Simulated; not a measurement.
# Coordination and ³³S quadrupole coupling in Mo₃S₄

Cell: a structure deposited in the COD, atoms as given.

Space group R-3:H (No. 148); a = 9.2000, c = 10.8800 Å, γ = 120.00°.

| site | Wyckoff | site symmetry | x | y | z |
| --- | --- | --- | --- | --- | --- |
| Mo | 18f | 1 | 0.8233 | 0.8392 | 0.3896 |
| S7 | 6c | 3. | 0.0000 | 0.0000 | 0.2171 |
| S9 | 18f | 1 | 0.9684 | 0.6817 | 0.4185 |

One atom of each set is listed; the run and its k-mesh use a cell of 14 atoms with edges of 6.43, 6.43, 6.43 Å.

Level of theory: DFT, PBE, plane waves and PAW (field gradients read without the response of the frozen cores, which leaves them typically 4 to 6 % off), scalar-relativistic, 420 eV cutoff, Γ-centred 5×5×5 k-points, Fermi–Dirac smearing 0.05 eV.

Q(³³S) = -69.40 mb.

(1) Rank these S sites by |C_Q|, smallest first.
A. S9: 4 Mo at 2.42–2.46 Å
B. S7: 3 Mo at 2.44 Å

## Answers

(1) B (1.63 MHz, η = 0.00), A (7.03 MHz, η = 0.84).

An axis of threefold or higher order runs through S7, so V_zz lies along it and η is zero.

The largest force is 0.3 eV/Å, so the atoms aren't at the calculated equilibrium and relaxing them would move these values. The run finds no gap above 0.1 eV (a metal, or nearly one), so the gradients can move by 10 % or more with the k-mesh. Without spin–orbit coupling (the program notes it for Mo) the gradients can shift by some per cent, and by up to a factor of two, as the program warns.

Cost: the run behind this (14 atoms in its input) took 19 s (wall time) on one thread of Intel Xeon 6975P-C (Granite Rapids), with a peak memory of 0.72 GiB. Command: `dft run input.yaml --threads 1 --pin off --max-ram 3072MiB --backend cpu --events-out ev --progress --plain --runs-dir out`. The host was shared, and the program was a development build.
